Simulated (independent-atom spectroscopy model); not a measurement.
Simulated ion backscattering from a thin film (Rutherford cross sections with L'Ecuyer screening, mean atomic weights, no energy loss or resonances); ideal resolution, and atoms about as light as the ion give no peak. Conditions: 2 MeV ⁴He ions, scattering angle 150°.

Problem. Which composition gives this spectrum?

| energy (keV) | relative intensity |
| --- | --- |
| 169 | 0.17 |
| 770 | 6.7 |
| 1769 | 100.0 |

In this model the signal per atom, relative to the largest, is 0.00170 for the peak at 169, 0.0222 for the peak at 770, 1.00 for the peak at 1769.

A. LiSbO₃
B. LiSbO₂
C. Li₃SbO₃
D. Li₅SbO₅

Solution. A. Assignments: 169 Li, 770 O, 1769 Sb. Intensity over signal per atom gives Li 0.17/0.00170 ≈ 100, O 6.7/0.0222 ≈ 300, Sb 100.0/1.00 ≈ 100, in the ratio 1 : 3 : 1.
